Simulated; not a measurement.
# TmSb (Fm-3m): further runs, part 2 of 2

Earlier steps stand in the parts before.

## Step 3: Relaxation of cell and atoms, HSEsol, collinear spin, ferromagnetic start

input.yaml reads:

```yaml
crystal:
  lattice:
    - [0.0, 3.0527, 3.0527]
    - [3.0527, 0.0, 3.0527]
    - [3.0527, 3.0527, 0.0]
  atoms:
    - { symbol: Tm, position: [0.5, 0.5, 0.5], spin: 2.0 }
    - { symbol: Sb, position: [0.0, 0.0, 0.0] }
hamiltonian:
  xc:
    exchange: hjs_pbesol
    correlation: pbesol
    exx: { coeff: 0.25, omega: 0.207 }
  pseudopotentials: { kind: paw }
magnetization:
  spin_polarized: true
kpoints:
  mp_grid: { grid: [4, 4, 4] }
scf:
  occupations: { method: fermi_dirac, width: 0.05 }
output:
  forces: true
  stress: true
relax:
  f_tol: 0.01
  max_steps: 40
  cell: { stress_tol: 0.05 }
```

Potentials or basis: built-in PAW.

Launch:

```sh
> dft run input.yaml --threads 2 --pin off --max-ram 5632MiB --backend cpu --events-out ev --progress --plain --runs-dir out
```

The program printed:

```text
Warning: RAYON_NUM_THREADS=2 ignored (pool sized by the plan → 2); use --threads N
Engine: dft, x86_64-unknown-linux-gnu
Pseudopotentials: kind: paw
Pseudopotential: Tm, paw, valence charge 23, recommended cutoff 420 eV (normal), Tm.paw
Pseudopotential: Sb, paw, valence charge 15, recommended cutoff 420 eV (normal), Sb.paw
Functional definition: unnamed
  parameter a_1 = 0.25
  parameter omega_1 = 0.207/angstrom
  exchange = pbe_x(mu = 0.12345679012345678) + (-a_1)*hjs_pbesol_x_sr(omega_1) + a_1*exact_x_sr(omega_1)
  correlation = pbe_c(beta = 0.046)
Crystal: 2 atoms, lattice volume = 56.896 Å³
Basis set: ecut = 420 eV, 1139 PW (Γ), exchange–correlation on 60×60×60 points (8 copies of the dense FFT grid, shifted against one another)
Bands: 24, of which v1, the nominal top of the filled ones, is band 19 counted from 1 (18 counted from 0)
Symmetry: 48 space group operations
Space group: Fm-3m (ITA 225), of the structure as read, at distance tolerance 3.8e-5 Å
Magnetic group: BNS 225.116 (UNI 1618), of the structure as read, at distance tolerance 3.8e-5 Å
k-points: 8 of 64
Non-local potential: Tm, projectors of the file, l = 0: 3, l = 1: 2, l = 2: 2, l = 3: 3
Non-local potential: Sb, projectors of the file, l = 0: 2, l = 1: 2, l = 2: 2, l = 3: 2
PAW form: soft (Blöchl's): semilocal exchange-correlation on the pseudo side does not see the compensation charge
PAW frozen core: Tm, regenerated for the run's functional, and the local potential with it (the file was generated under x = pbe(κ = 0.804, μ = 0.2195149727645171), c = pbe(β = 0.06672455060314922))
PAW frozen core: Sb, regenerated for the run's functional, and the local potential with it (the file was generated under x = pbe(κ = 0.804, μ = 0.2195149727645171), c = pbe(β = 0.06672455060314922))
PAW one-centre angular grid: Tm, 590 points (default); XC on 64 Gauss nodes
PAW one-centre angular grid: Sb, 590 points (default); XC on 64 Gauss nodes
Initial density: superposition of atomic densities (chi_scale 0.1, normalization cell, long waves kept (reshape's long-wave potential 0.00 eV rms))
Starting moments: Σ|m| = 2 μB on 1 of 2 sites
Initial wavefunctions: pseudopotential atomic-orbital guess
Functional: x = pbesol(κ = 0.804, μ = 0.12345679012345678), c = pbesol(β = 0.046), warm-up for x = hjs_pbesol + 0.25 (exact − hjs_pbesol) at short range (ω = 0.207 Å⁻¹), c = pbesol(β = 0.046)
iter 1 solved again at ethr=8.51e-2 eV; its pass at ethr=1.00e-1 eV (dr2=3.23e1 eV) is discarded
SCF iter   1: F=—  HF=-19208.670503 eV  |F-HF|=—  |Δ(HF+E_count)|=         —  Δρ=2.27e-1 (↑3.69e-2 ↓2.27e-1)  dr2=3.19e1  dr2_m=5.32e0  M=0.154 μB ∫|m|=0.154 μB  β_m=0.30  ethr=8.51e-2  ⟨swp⟩=2.3  Hψ=1704  notcnv=0
preconditioner: auto → none  [insulator: Δε(μ)=0.194 eV  Ē_g=15.959 eV  σ=0.050 eV  W_gap=0.61  n_scr=14 (ndim 8)  ℏωp=29.5 eV  f_vac=0.000  D(μ)=1.73/eV (n_scr^D=14)]
SCF iter   2: F=—  HF=-19246.395508 eV  |F-HF|=—  |Δ(HF+E_count)|=    3.77e1  Δρ=9.36e-1 (↑9.25e-1 ↓9.36e-1)  dr2=1.32e3  dr2_m=7.42e-2  M=1.072 μB ∫|m|=1.173 μB  β_m=0.30  ethr=8.40e-2  ⟨swp⟩=5.4  Hψ=1201  notcnv=0
[... 378 lines left out ...]
Fermi energy:    9.825124 eV
--- Per-component energies (eV) ---
  E_band       = -221.834006
  E_kinetic    = 555.983792
  E_local      = -7908.650107  (includes V_loc(G=0)·N_el)
  E_nonlocal   = 1869.786800
  E_hartree    = 3397.600558
  E_xc         = -241.898247
  E_vxc        = -231.640544  (∫ρ·V_xc dr)
  E_exx        = -129.651243  (= α·E_x^exact, valence–valence)
  E_paw        = -11939.397900  (= ΣΔE_a)
  E_vpaw       = -1043.212424  (= ΣTr[D̂ρ^β])
  E_aug_tail   = -0.000020  (compensation charges beyond the density's cutoff)
  E_ewald      = -4865.556225
  E_core_change = 2.492886  (= ΣΔE_core)
  E_smearing   = -0.020844  (= −TS)
  E_closure    = -0.000000  (closes the sum)
  Σ components = -19259.310549   (vs F -19259.310549, Δ=0.00e0)
--- Forces (eV/Å), atoms counted from 1 ---
  atom   1  Tm     0.00000000    -0.00000000     0.00000000
  atom   2  Sb    -0.00000000    -0.00000000     0.00000000
  max |Σ_I F_I| component: 2.08e-29 eV/Å
--- Stress (GPa, compression-positive) ---
        0.005599      -0.000000       0.000000
       -0.000000       0.005599      -0.000000
        0.000000      -0.000000       0.005599
  P = ⅓ Tr σ = 0.0056 GPa (0.056 kbar)
--- Band table (eV; the first three rows and the last of 16) ---
  k-point 0 ↑: bands = ["-42.1332", "-20.1110", "-20.1110", "-20.0849", "-20.0849", "-20.0849", "-14.1691", "-14.1691", "-14.1691", "-0.6828", "6.4010", "7.5169", "7.5169", "7.5169", "7.5868", "7.5868", "7.5868", "11.4212", "11.4212", "11.4212", "13.1113"]
  k-point 1 ↑: bands = ["-42.1321", "-20.1134", "-20.1134", "-20.0844", "-20.0833", "-20.0833", "-14.2247", "-14.1653", "-14.1653", "0.0028", "6.4101", "7.3012", "7.5591", "7.5591", "7.5693", "7.5693", "7.5872", "8.2970", "9.8198", "9.8198", "13.4664"]
  k-point 2 ↑: bands = ["-42.1310", "-20.1159", "-20.1159", "-20.0839", "-20.0816", "-20.0816", "-14.2791", "-14.1615", "-14.1615", "0.9778", "5.7329", "6.4216", "7.5508", "7.5508", "7.5875", "7.6434", "7.6434", "7.6483", "8.8940", "8.8940", "14.4413"]
  k-point 7 ↓: bands = ["-41.5433", "-20.1101", "-20.1066", "-20.0806", "-20.0806", "-20.0765", "-13.8279", "-13.8279", "-13.7923", "0.9775", "7.7973", "7.8189", "7.8189", "8.3066", "8.3066", "8.5641", "9.4812", "9.4812", "9.5200", "14.4542", "14.4837"]
  guard bands above this table: 3 of the run's 24 bands. The solve was not asked for them (output.publish_guard_bands: true or output.eigenvalues: true publishes all)
--- Relaxed structure (4 steps of the walk, 4 accepted, 1 SCFs on fresh bases) ---
  F+E_penalty+E_count = -19259.31054857 eV   max|allowed force component| = 1.065e-29 eV/Å   (the final SCF, on the basis selected at the relaxed cell)
  cell:  # Å, volume = 60.3968 Å³
    - [-1.0668435168697675e-33, 3.114068025086512, 3.114068025086512]
    - [3.114068025086512, -2.245380257533688e-33, 3.114068025086512]
    - [3.114068025086512, 3.114068025086512, -1.0638908648882768e-33]
  atoms:
    - { symbol: Tm, position: [0.5, 0.5, 0.5] }
    - { symbol: Sb, position: [1.5772348612620495e-35, -1.445798622823605e-35, -1.4457986228255176e-35] }
```

It took 1.9 min on 2 threads of Intel Xeon Platinum 8559C (Emerald Rapids), shared host; peak memory 1 GiB.

What came out:

```
Free energy                            : -19259.3105 eV
Relaxed volume                         : 30.20 Å³/atom
Relaxed cell                           : a = 4.404 Å, b = 4.404 Å, c = 4.404 Å, α = 60.00°, β = 60.00°, γ = 60.00°
Space group after relaxing (to 0.05 Å) : Fm-3m (No. 225)
Energy gained by relaxing              : 15.4 meV/atom
Ionic steps                            : 5
Pressure after relaxing                : 0.0 GPa
Band gap on the k mesh                 : none (metal or under the smearing width)
Net moment                             : 1.28 μB per cell
Absolute moment                        : 1.31 μB per cell
Site moments                           : Tm +1.26; Sb +0.01 μB
```

The path:
| step | energy change (eV) | largest force (eV/Å) | volume (Å³) |
| --- | --- | --- | --- |
| 1 | 0.0000 | 0.0000 | 56.90 |
| 2 | -0.0245 | 0.0000 | 61.78 |
| 3 | -0.0291 | 0.0000 | 60.51 |
| 4 | -0.0292 | 0.0000 | 60.40 |
| 5 | -0.0307 | 0.0000 | 60.40 |

Final structure:
```cif
data_structure
_symmetry_space_group_name_H-M 'P 1'
_symmetry_Int_Tables_number 1
_cell_length_a 4.4040
_cell_length_b 4.4040
_cell_length_c 4.4040
_cell_angle_alpha 60.000
_cell_angle_beta 60.000
_cell_angle_gamma 60.000
_cell_volume 60.40
loop_
_atom_site_label
_atom_site_type_symbol
_atom_site_fract_x
_atom_site_fract_y
_atom_site_fract_z
_atom_site_occupancy
Tm1 Tm 0.50000 0.50000 0.50000 1
Sb1 Sb 0.00000 0.00000 0.00000 1
```

Caveat: the k mesh is coarse (spacing up to 0.45 Å⁻¹), so the values aren't converged, least of all with exact exchange; the magnetic or orbital state may not be the lowest; the plane-wave basis is chosen anew once the cell has moved, so the energies of steps on either side of that aren't comparable; spin-orbit coupling is left out, which moves the levels of the heavy elements; the PAW data sets come from PBE, with cores solved anew for the run's functional, which leaves a small shift of forces and pressure. The state reached can hang on the start; a lower one may exist.
